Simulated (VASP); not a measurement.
# CaF2 (Fm-3m) in VASP: single point with PBEsol

Aim: the single point of CaF2 with PBEsol.

Program: VASP 6.6.1. These are calculated values, not measurements. Logs are shortened: lines on timing, memory, paths and dates and some standing lists are left out, and cuts for length are marked.

### Step 1. The crystal as given

The structure is cubic, space group Fm-3m (No. 225). Conventional cell: a = 5.420 Å, b = 5.420 Å, c = 5.420 Å, α = 90.00°, β = 90.00°, γ = 90.00°. Ca (site symmetry m-3m) has 8 F at 2.35 Å as nearest neighbours. Around F (site symmetry -43m) lie 4 Ca at 2.35 Å.

The cell comes from a database or a generator and needn't be the stable form of this composition.

### Step 2. Single point, PBEsol

Contents of INCAR:

```
  ALGO = Normal
  EDIFF = 1E-6
  ENCUT = 520
  GGA = PS
  ISIF = 2
  ISMEAR = -1
  ISYM = 0
  LASPH = True
  LCHARG = False
  LREAL = False
  LWAVE = False
  NBANDS = 46
  NELM = 60
  PREC = Accurate
  SIGMA = 0.01
```

Contents of KPOINTS:

```
Automatic mesh
0
Gamma
  4 4 2
  0.5 0.5 0.5
```

Contents of POSCAR:

```
CaF2
1.0
    0.0000000000      2.7101513500      2.7101513500
    2.7101513500      0.0000000000      2.7101513500
    8.1304540500      8.1304540500      0.0000000000
Ca F
3 6
Direct
    0.0000000000      0.0000000000      0.0000000000
    0.0000000000      0.0000000000      0.3333333333
    0.0000000000      0.0000000000      0.6666666667
    0.7500000000      0.7500000000      0.2500000000
    0.2500000000      0.2500000000      0.0833333333
    0.7500000000      0.7500000000      0.5833333333
    0.2500000000      0.2500000000      0.4166666667
    0.7500000000      0.7500000000      0.9166666667
    0.2500000000      0.2500000000      0.7500000000
```

Potentials or basis: VASP PAW PBE potentials, release 64 (Ca_sv, F).

Started as:

```console
> cat potpaw_PBE.64/Ca_sv/POTCAR potpaw_PBE.64/F/POTCAR > POTCAR
> mpirun -np 1 vasp_std > vasp.out
```

OUTCAR:

```text
EDIFF = 1E-6
   ENCUT = 520
   GGA = PS
   ISIF = 2
   ISMEAR = -1
   ISYM = 0
   LASPH = True
   LREAL = False
   NELM = 60
   PREC = Accurate

 ion  position               nearest neighbor table
   1  0.000  0.000  0.000-   5 2.35   8 2.35   8 2.35   8 2.35   5 2.35   5 2.35   4 2.35   9 2.35

   2  0.000  0.000  0.333-   4 2.35   4 2.35   4 2.35   7 2.35   7 2.35   5 2.35   6 2.35   7 2.35

   3  0.000  0.000  0.667-   9 2.35   6 2.35   6 2.35   9 2.35   9 2.35   8 2.35   7 2.35   6 2.35

   4  0.750  0.750  0.250-   2 2.35   2 2.35   2 2.35   1 2.35
   5  0.250  0.250  0.083-   1 2.35   1 2.35   1 2.35   2 2.35
   6  0.750  0.750  0.583-   3 2.35   3 2.35   2 2.35   3 2.35
   7  0.250  0.250  0.417-   2 2.35   2 2.35   3 2.35   2 2.35
   8  0.750  0.750  0.917-   1 2.35   1 2.35   1 2.35   3 2.35
   9  0.250  0.250  0.750-   3 2.35   3 2.35   3 2.35   1 2.35

IMPORTANT INFORMATION: All symmetrisations will be switched off!
NOSYMM: (Re-)initialisation of all symmetry stuff for point group C_1.

----------------------------------------------------------------------------------------

                                     Primitive cell

  volume of cell :     119.4351

  direct lattice vectors                    reciprocal lattice vectors
     0.000000000  2.710151350  2.710151350    -0.184491541  0.184491541  0.184491541
     2.710151350  0.000000000  2.710151350     0.184491541 -0.184491541  0.184491541
     8.130454050  8.130454050  0.000000000     0.061497180  0.061497180 -0.061497180

  length of vectors
     3.832732795  3.832732795 11.498198386     0.319548723  0.319548723  0.106516241

  position of ions in fractional coordinates (direct lattice)
     0.000000000  0.000000000  0.000000000
     0.000000000  0.000000000  0.333333333
     0.000000000  0.000000000  0.666666667
     0.750000000  0.750000000  0.250000000
     0.250000000  0.250000000  0.083333333
     0.750000000  0.750000000  0.583333333
     0.250000000  0.250000000  0.416666667
     0.750000000  0.750000000  0.916666667
     0.250000000  0.250000000  0.750000000

  ion indices of the primitive-cell ions
   primitive index   ion index
                 1           1
                 2           2
                 3           3
                 4           4
                 5           5
                 6           6
                 7           7
                 8           8
                 9           9

----------------------------------------------------------------------------------------

 KPOINTS: Automatic mesh

Automatic generation of k-mesh.
 Grid dimensions read from file:
 generate k-points for:    4    4    2

 Generating k-lattice:

  Cartesian coordinates                     Fractional coordinates (reciprocal lattice)
    -0.046122885  0.046122885  0.046122885     0.250000000  0.000000000  0.000000000
     0.046122885 -0.046122885  0.046122885     0.000000000  0.250000000  0.000000000
     0.030748590  0.030748590 -0.030748590     0.000000000  0.000000000  0.500000000

  Length of vectors
     0.079887181  0.079887181  0.053258121

  Shift w.r.t. Gamma in fractional coordinates (k-lattice)
     0.500000000  0.500000000  0.500000000

 -----------------------------------------------------------------------------
|                                                                             |
|           W    W    AA    RRRRR   N    N  II  N    N   GGGG   !!!           |
|           W    W   A  A   R    R  NN   N  II  NN   N  G    G  !!!           |
|           W    W  A    A  R    R  N N  N  II  N N  N  G       !!!           |
|           W WW W  AAAAAA  RRRRR   N  N N  II  N  N N  G  GGG   !            |
|           WW  WW  A    A  R   R   N   NN  II  N   NN  G    G                |
|           W    W  A    A  R    R  N    N  II  N    N   GGGG   !!!           |
|                                                                             |
|     Your reciprocal lattice and k-lattice belong to different lattice       |
|     classes:                                                                |
|                                                                             |
|        The reciprocal lattice is hexagonal,                                 |
|        whereas your k-lattice is body-centered orthorhombic.                |
|                                                                             |
|     Results are often still useful ...                                      |
|                                                                             |
 -----------------------------------------------------------------------------

 WARNING: IBZKPT: internal override: KBLOWUP is changed to .FALSE.
      ... skipping the blow-up phase ...

 Subroutine IBZKPT returns following result:
 ===========================================

 Found     16 irreducible k-points:

 Following reciprocal coordinates:
            Coordinates               Weight
  0.125000  0.125000  0.250000      2.000000
  0.375000  0.125000  0.250000      2.000000
 -0.375000  0.125000  0.250000      2.000000
 -0.125000  0.125000  0.250000      2.000000
  0.125000  0.375000  0.250000      2.000000
  0.375000  0.375000  0.250000      2.000000
[... 8 lines left out ...]
 -0.375000 -0.125000  0.250000      2.000000
 -0.125000 -0.125000  0.250000      2.000000
   k-points           NKPTS =     16   k-points in BZ     NKDIM =     16   number of bands    NBANDS=     46
   number of dos      NEDOS =    301   number of ions     NIONS =      9
   total plane-waves  NPLWV =  81000
   dimension x,y,z NGX =    30 NGY =   30 NGZ =   90
   dimension x,y,z NGXF=    60 NGYF=   60 NGZF=  180
   ions per type =               3   6
   NGX,Y,Z   is equivalent  to a cutoff of  13.01, 13.01, 13.01 a.u.
   NGXF,Y,Z  is equivalent  to a cutoff of  26.03, 26.03, 26.03 a.u.
 SYSTEM =  unknown system
   PREC   = accura    normal or accurate (medium, high low for compatibility)
   ISTART =      0    job   : 0-new  1-cont  2-samecut
   ICHARG =      2    charge: 1-file 2-atom 10-const
   ISPIN  =      1    spin polarized calculation?
   LNONCOLLINEAR =      F non collinear calculations
   LSORBIT =      F    spin-orbit coupling
   LASPH  =      T    aspherical Exc in radial PAW
   ENCUT  =  520.0 eV  38.22 Ry    6.18 a.u.   7.13  7.13 21.38*2*pi/ulx,y,z
   NELM   =     60;   NELMIN=  2; NELMDL= -5     # of ELM steps
   EDIFF  = 0.1E-05   stopping-criterion for ELM
   LREAL  =      F    real-space projection
   EDIFFG = 0.1E-04   stopping-criterion for IOM
   NSW    =      0    number of steps for IOM
   IBRION =     -1    ionic relax: 0-MD 1-quasi-New 2-CG
   NFREE  =      0    steps in history (QN), initial steepest desc. (CG)
   ISIF   =      2    stress and relaxation
   ISYM   =      0    0-nonsym 1-usesym 2-fastsym
   POTIM  = 0.5000    time-step for ionic-motion
   TEBEG  =    0.0;   TEEND  =   0.0 temperature during run
   PSTRESS=    0.0 pullay stress
   NELECT =      72.0000    total number of electrons
   NUPDOWN=      -1.0000    fix difference up-down
   EMIN   =  10.00;   EMAX   =-10.00  energy-range for DOS
   EFERMI =   0.00;   METHOD = LEGACY
   ISMEAR =    -1;   SIGMA  =   0.01  broadening in eV -4-tet -1-fermi 0-gaus
   EFERMI_NEDOS =   21; number of points for ismear=-14 and -15
   IALGO  =     38    algorithm
   IMIX   =      4    mixing-type and parameters
     AMIX     =   0.40;   BMIX     =  1.00
     AMIX_MAG =   1.60;   BMIX_MAG =  1.00
  volume/ion in A,a.u.               =      13.27        89.55
  Fermi-wavevector in a.u.,A,eV,Ry     =   1.382956  2.613408 26.022058  1.912567
  Thomas-Fermi vector in A             =   2.507599
   LORBIT       =      0    0 simple, 1 ext, 2 COOP (PROOUT), +10 PAW based schemes
   GGA     = PS    functional components
   LHFCALC =     F    Hartree Fock is set to
   AEXX    =    0.0000 exact exchange contribution
   IVDW    =     0    specifies the selected vdW correction
   LEPSILON=     F    determine dielectric tensor
   LRPA    =     F    only Hartree local field effects (RPA)
 non-spin polarized calculation
  energy-cutoff  :      520.00
  volume of cell :      119.44
 maximum number of plane-waves:      3229
 NGX is ok and might be reduce to    30
   NGX = 15   NGY = 15   NGZ = 43

 number of electron      71.9999945 magnetization

 Free energy of the ion-electron system (eV)
  ---------------------------------------------------
  ext. energy  EPLUGINS =         0.00000000
  ---------------------------------------------------
  free energy    TOTEN  =       -53.69930191 eV

  energy without entropy =      -53.69930191  energy(sigma->0) =      -53.69930191

 E-fermi :  -0.6933     XC(G=0): -10.0171

 val. band max:       -1.0289831657   @ k =  -0.1250   0.3750   0.2500
 cond. band min:       6.6327311420   @ k =   0.1250   0.1250   0.2500
 fundamental gap:      7.6617143077
 Fermi energy:        -0.6933465355

 k-point     1 :       0.1250    0.1250    0.2500
  band No.  band energies     occupation
      1     -36.6571      2.00000
      2     -36.6294      2.00000
      3     -36.6292      2.00000
      4     -20.9930      2.00000
      5     -20.9736      2.00000
      6     -20.8778      2.00000
[... 38 lines left out ...]
     45       8.7503      0.00000
     46       9.7203      0.00000

 k-point     2 :       0.3750    0.1250    0.2500
  band No.  band energies     occupation
      1     -36.6330      2.00000
      2     -36.6216      2.00000
      3     -36.6132      2.00000
      4     -21.0810      2.00000
      5     -20.9781      2.00000
      6     -20.8592      2.00000
[... 678 lines left out ...]
 k-point    16 :      -0.1250   -0.1250    0.2500
  band No.  band energies     occupation
      1     -36.6480      2.00000
      2     -36.6478      2.00000
      3     -36.6200      2.00000
      4     -20.9488      2.00000
      5     -20.9438      2.00000
      6     -20.9323      2.00000
[... 38 lines left out ...]
     45       8.9308      0.00000
     46       9.6655      0.00000

------------------------ aborting loop because EDIFF is reached ----------------------------------------

  FORCE on cell =-STRESS in cart. coord.  units (eV):
  Direction    XX          YY          ZZ          XY          YZ          ZX
  --------------------------------------------------------------------------------------
  -------------------------------------------------------------------------------------
  Total        0.2311372      0.2311267      0.2297462     -0.0009281     -0.0008406     -0.0008272
  in kB        3.1006200      3.1004794      3.0819598     -0.0124503     -0.0112763     -0.0110965
  external PRESSURE =       3.0943531 kB  Pullay stress =       0.0000000 kB

 VOLUME and BASIS-vectors are now :
 -----------------------------------------------------------------------------
  energy-cutoff  :      520.00
  volume of cell :      119.44
      direct lattice vectors                 reciprocal lattice vectors
     0.000000000  2.710151350  2.710151350    -0.184491541  0.184491541  0.184491541
     2.710151350  0.000000000  2.710151350     0.184491541 -0.184491541  0.184491541
     8.130454050  8.130454050  0.000000000     0.061497180  0.061497180 -0.061497180

 POSITION                                       TOTAL-FORCE (eV/Angst)
 -----------------------------------------------------------------------------------
      0.00000      0.00000      0.00000         0.000004     -0.000009     -0.000004
      2.71015      2.71015      0.00000        -0.000004     -0.000006      0.000002
      5.42030      5.42030      0.00000         0.000001      0.000016     -0.000008
      4.06523      4.06523      4.06523         0.000003      0.000004     -0.000015
      1.35508      1.35508      1.35508        -0.000003     -0.000004      0.000019
      6.77538      6.77538      4.06523        -0.000002     -0.000005     -0.000007
      4.06523      4.06523      1.35508         0.000002      0.000006      0.000010
      9.48553      9.48553      4.06523         0.000006     -0.000001     -0.000016
      6.77538      6.77538      1.35508        -0.000006     -0.000001      0.000020
 -----------------------------------------------------------------------------------
    total drift:                                0.000004     -0.000001     -0.000011

  FREE ENERGIE OF THE ION-ELECTRON SYSTEM (eV)
  ---------------------------------------------------
  free  energy   TOTEN  =       -53.6993019128 eV

  energy  without entropy=      -53.6993019128  energy(sigma->0) =      -53.69930191
```

Run time: 68 s. Hardware: 1 thread of Intel Xeon 6975P-C (Granite Rapids), shared host; peak memory 0.28 GiB.

What came out:

* Free energy: -53.6993 eV
* Pressure: 0.3 GPa
* Band gap on the k mesh: 7.66 eV

Caveat: the PAW data sets were made with another functional, which shifts forces and pressure a little. Expect the measured gap to be larger: semilocal functionals such as PBEsol lack the derivative discontinuity.
